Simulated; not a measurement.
# ScH₂: zone-centre modes under pressure

ScH₂, Fm-3m, a = 4.685 Å. The structure is a COD entry; whether it is the stable form wasn't checked. The program: LDA, PAW, 420 eV, Γ-centred 16×16×16 mesh on 3 atoms, Fermi-Dirac smearing 0.15 eV; no spin polarisation. Cell and atoms are relaxed at each pressure with the symmetry kept; optical modes at Γ by linear response, in cm⁻¹, matched by rank (the highest 2 distinct ones).

```tsv
P (GPa)	V (Å³/atom)	ω1	ω2
0	8.572	1048.5	1227.7
8	8.032	?	?
25	7.251	1287.8	1437.8
```

Question: Get each mode's Grüneisen parameter γ = −d ln ω/d ln V from the other rows and predict the missing frequencies.

Answer: ln(V/V0) = 0.0000, -0.0651, -0.1674; a line through ln(ω/ω0) of the 2 known rows gives ω1: γ = 1.228, predicted 1135.8, computed 1140.3; ω2: γ = 0.944, predicted 1305.5, computed 1307.4. The worst miss is 0.4 %, or 5 % of the shift under pressure, so a constant γ serves at that level. In a metal these frequencies hang on the mesh and smearing.

Timing: 3 timed runs behind this (LDA phonon) took 24 to 27 s of wall time each, on one thread (processor not recorded). The program was a development build.
